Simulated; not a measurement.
P:

```xyz
4
Lattice="1.6477 -5.4650 0.0000 1.6477 5.4650 0.0000 0.0000 0.0000 4.5436" Properties=species:S:1:pos:R:3 pbc="T T T"
P     1.6477   -4.4173    2.6754
P     1.6477    4.4173    1.8683
P     1.6477   -1.0477    0.4035
P     1.6477    1.0477    4.1401
```

* Program: an electronic-structure code
* Task: relaxation of cell and atoms
* Functional: HF
* Potentials or basis: built-in PAW
* Cutoff: 420 eV (not typed: the program's choice for these potentials)
* k mesh: 4 × 4 × 3
* Occupations: fermi-dirac, width 0.05 eV
* Spin: no spin polarisation

At the start: volume 20.46 Å³/atom.

Question: How do energy, volume and symmetry change on relaxing?

Answer: It ends after 17 steps and the volume is 28.03 Å³/atom (+37.0 %); space group Cmce (No. 64, to 0.05 Å).

The path:
```
step  energy change (eV)  largest force (eV/Å)  volume (Å³)
   1              0.0000                0.4587        81.83
   2             -0.1186                0.5907        92.90
   3             -0.2141                0.0569        95.32
   4             -0.2206                0.0548        97.24
   5             -0.2224                0.0110        98.92
   6             -0.2223                0.0024        99.24
   7             -0.2441                0.0036        99.24
   8             -0.2497                0.0274       102.31
   9             -0.2514                0.0376       105.78
  10             -0.2511                0.0199       107.26
  11             -0.2508                0.0070       107.78
  12             -0.2566                0.0062       107.78
  13             -0.2567                0.0122       109.59
  14             -0.2562                0.0200       111.62
  15             -0.2559                0.0141       112.44
  16             -0.2561                0.0018       112.12
  17             -0.2579                0.0024       112.12
```

Final structure:
```
CELL_PARAMETERS angstrom
1.68001 -6.99670 0.00000
1.68001 6.99670 0.00000
0.00000 0.00000 4.76924
ATOMIC_POSITIONS crystal
P 0.92738 0.07262 0.59886
P 0.07262 0.92738 0.40114
P 0.57262 0.42738 0.09886
P 0.42738 0.57262 0.90114
```

Caveat: the k mesh is coarse (spacing up to 0.50 Å⁻¹), so the values aren't converged, least of all with exact exchange; the volume moved by over 15 %; the plane-wave basis is chosen anew once the cell has moved, so the energies of steps on either side of that aren't comparable; the PAW data sets come from PBE, with cores solved anew for the run's functional, which leaves a small shift of forces and pressure.

The HF cell relaxation behind this (4 atoms in its input) took 6.4 min of wall time on 2 threads of Arm Neoverse V2, with a peak memory of 1.3 GiB. Command: `dft run input.yaml --threads 2 --pin off --max-ram 5632MiB --backend cpu --events-out ev --progress --plain --runs-dir out`. The host was shared, so the time is rough. The program was a development build.
